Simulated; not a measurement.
## HfRh₃, one cell by several methods

```
Hf Rh
1.0
     3.91100    0.00000    0.00000
     0.00000    3.91100    0.00000
     0.00000    0.00000    3.91100
Hf Rh
1 3
Cartesian
  0.0000 0.0000 0.0000
  0.0000 1.9555 1.9555
  1.9555 0.0000 1.9555
  1.9555 1.9555 0.0000
```

Atom numbers follow the list: Hf1, Rh2, Rh3, Rh4.

The geometry is COD entry 1537856, unchecked; take it as a test cell.

Spin polarisation is left out, and whether a magnetic state lies lower isn't shown here.

Spin–orbit coupling is left out, though it moves levels of the heavy atoms by tenths of an eV or more.

Methods: DFT, PBE, PAW with the program's default frozen-core files, scalar-relativistic; DFT, PBE, all-electron PAW with datasets made for the crystal, scalar-relativistic; DFT, PBE, all-electron LAPW, scalar-relativistic.

For PAW: a Γ-centred 9×9×9 k mesh, Fermi–Dirac smearing of 0.05 eV, cutoff 420 eV, no spin polarisation. The crystal-made all-electron datasets (AE datasets) take a cutoff of 400 eV at this cell. LAPW targets a basis error of 0.5 meV/atom. The runs share mesh, smearing and spin set-up. Plane-wave (PAW) pressures include the program's estimate of the Pulay term.

Stress and pressure are positive in compression.

Spin–orbit coupling is left out, which moves gradients at and beside heavy atoms by some per cent and at worst by a factor of two.

In a metal, gradients converge slowly with the k mesh: the values move by tens of per cent from one mesh to another, at times in sign, so only the comparison on one mesh counts.

Levels count from the Fermi level.

```json
{"quantity": "pressure (GPa)", "PAW": "6.24", "AE datasets": "6.25", "LAPW": "6.24"}
{"quantity": "highest filled level at X (eV)", "PAW": "-0.001", "AE datasets": "0.000", "LAPW": "0.000"}
{"quantity": "lowest empty level at X (eV)", "PAW": "1.132", "AE datasets": "1.133", "LAPW": "1.133"}
{"quantity": "highest filled level at Γ (eV)", "PAW": "-0.253", "AE datasets": "-0.252", "LAPW": "-0.252"}
{"quantity": "lowest empty level at Γ (eV)", "PAW": "0.644", "AE datasets": "0.646", "LAPW": "0.646"}
{"quantity": "highest filled level at M (eV)", "PAW": "-0.723", "AE datasets": "-0.724", "LAPW": "-0.724"}
{"quantity": "lowest empty level at M (eV)", "PAW": "2.744", "AE datasets": "2.743", "LAPW": "2.743"}
{"quantity": "field gradient Vzz at Rh2 (10²¹ V/m²)", "PAW": "-3.73", "AE datasets": "-3.77", "LAPW": "–"}
```

PAW's pressure differs from the LAPW value by about 0.01 GPa or less. Datasets made for the crystal and LAPW share parts of one code, so their agreement isn't an independent check.

Timing: 3 timed runs behind this (inputs of 4 atoms) took 44 s to 4.3 min of wall time each, on one thread (processor not recorded). The program was a development build.
